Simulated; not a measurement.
Single points with r2SCAN, PAW, spin-restricted, at the geometries given.

Problem. Which of them gave these results: gap on the mesh 3.85 eV, pressure 1.2 GPa, largest force 1.15 eV/Å, largest positive Bader charge +1.97 e?
A.
Zn (500 eV, 16×16×16 mesh on the cell that ran, as a rule the primitive one, fermi-dirac 0.0375 eV)
Space group I4/mmm (No. 139). a = 3.282 Å, b = 3.282 Å, c = 2.707 Å, α = 90.00°, β = 90.00°, γ = 90.00°
```tsv
atom	site	symmetry	x	y	z
Zn	2a	4/mmm	0.0000	0.0000	0.0000
```
B.
NaGaO2 (500 eV, 10×10×10 mesh on the cell that ran, as a rule the primitive one, methfessel-paxton 0.0746 eV)
```cif
data_structure
_symmetry_space_group_name_H-M 'R-3m:H'
_symmetry_Int_Tables_number 166
_cell_length_a 2.9731
_cell_length_b 2.9731
_cell_length_c 16.4621
_cell_angle_alpha 90.000
_cell_angle_beta 90.000
_cell_angle_gamma 120.000
_cell_volume 126.02
loop_
_atom_site_label
_atom_site_type_symbol
_atom_site_symmetry_multiplicity
_atom_site_Wyckoff_symbol
_atom_site_fract_x
_atom_site_fract_y
_atom_site_fract_z
_atom_site_occupancy
Na1 Na 3 a 0.00000 0.00000 0.00000 1
Ga1 Ga 3 b 0.66667 0.33333 0.83333 1
O1 O 6 c 0.33333 0.66667 0.89467 1
```
C.
KYS2 (500 eV, 8×8×8 mesh on the cell that ran, as a rule the primitive one, gaussian 0.0278 eV)
```cif
data_structure
_symmetry_space_group_name_H-M 'R-3m:H'
_symmetry_Int_Tables_number 166
_cell_length_a 4.0784
_cell_length_b 4.0784
_cell_length_c 22.1929
_cell_angle_alpha 90.000
_cell_angle_beta 90.000
_cell_angle_gamma 120.000
_cell_volume 319.68
loop_
_atom_site_label
_atom_site_type_symbol
_atom_site_symmetry_multiplicity
_atom_site_Wyckoff_symbol
_atom_site_fract_x
_atom_site_fract_y
_atom_site_fract_z
_atom_site_occupancy
Y1 Y 3 b 0.33333 0.66667 0.16667 1
K1 K 3 a 0.00000 0.00000 0.00000 1
S1 S 6 c 0.00000 0.00000 0.23444 1
```

Solution. B. The others gave Zn: no gap, -0.8 GPa; KYS2: gap 2.76 eV, -1.6 GPa.

Origins: Zn, a known structure type with other elements, at an estimated volume; KYS2, a database entry at a rescaled volume; NaGaO2, a known structure type with other elements, at an estimated volume.

Timing: 3 timed runs behind this took 10 to 43 s of wall time each, on one thread (processor not recorded). The program was a development build.
